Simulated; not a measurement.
## WN2 under changes of volume

One of the cells (9.578 Å³/atom); the others are scaled copies at fixed shape and fractional positions:

```xyz
3
Lattice="2.9164 0.0000 0.0000 -1.4582 2.5257 0.0000 0.0000 0.0000 3.9011" Properties=species:S:1:pos:R:3 pbc="T T T"
W     1.4582    0.8419    1.9506
N     0.0000    0.0000    0.7090
N     0.0000    0.0000    3.1921
```

The cell comes from a database or a generator and needn't be the stable form of this composition.

| Item | Value |
| --- | --- |
| Program | unnamed code |
| Functional | PBEsol |
| Potentials or basis | all-electron LAPW, scalar-relativistic |
| Cutoff | 551 eV (chosen from the basis error) |
| Basis error allowed | 0.002 eV/atom |
| k mesh | 10 × 10 × 7 |
| Occupations | fermi-dirac, width 0.05 eV |
| Spin | no spin polarisation |

```tsv
volume (Å³/atom)	energy over the lowest point (meV/atom)	pressure (GPa)	gap on the mesh (eV)	largest force (eV/Å)
9.004	24.82	19.7	1.69	0.239
9.195	?	?	?	?
9.387	0.00	1.7	1.63	0.059
9.578	2.66	-6.0	1.57	0.020
9.770	14.00	-12.9	1.50	0.093
9.962	33.12	-19.0	1.43	0.161
10.153	59.21	-24.5	1.36	0.224
```

Problem. What does the run at 9.195 Å³/atom give?

Solution. Energy over the lowest point 7.02 meV/atom; pressure 10.2 GPa; gap on the mesh 1.66 eV; largest force 0.146 eV/Å.

Worked out: A Birch-Murnaghan fit of order 3 (a polynomial in V^(-2/3)) to the other rows has its minimum at 9.43 Å³/atom with B0 = V·E''(V) = 389 GPa and B' = 4.3 at fixed shape and positions, which overstates the stiffness. It gives 7.07 meV/atom at 9.195 Å³/atom, against the run's 7.02, and -dE/dV = 10.2 GPa, against 10.2. A parabola through the other rows of the gap, of slope -1.73 eV per unit of ln V there, gives 1.66 eV, against the run's 1.66.

Energies are extrapolated to zero smearing.

Caveats: spin-orbit coupling is left out, which moves the levels of the heavy elements; an odd mesh through Γ misses points on the zone boundary, where band edges often lie.

Timing: 7 timed runs behind this (PBEsol single point; inputs of 3 atoms) took 34 to 38 s of wall time each (median 35 s), on 2 threads of AMD EPYC 7R43 (Zen 3). Launch command: `dft run input.yaml --threads 2 --pin off --max-ram 6144MiB --backend cpu --events-out ev --progress --plain --runs-dir out`. The hosts were shared, so the times are rough. The program was a development build.
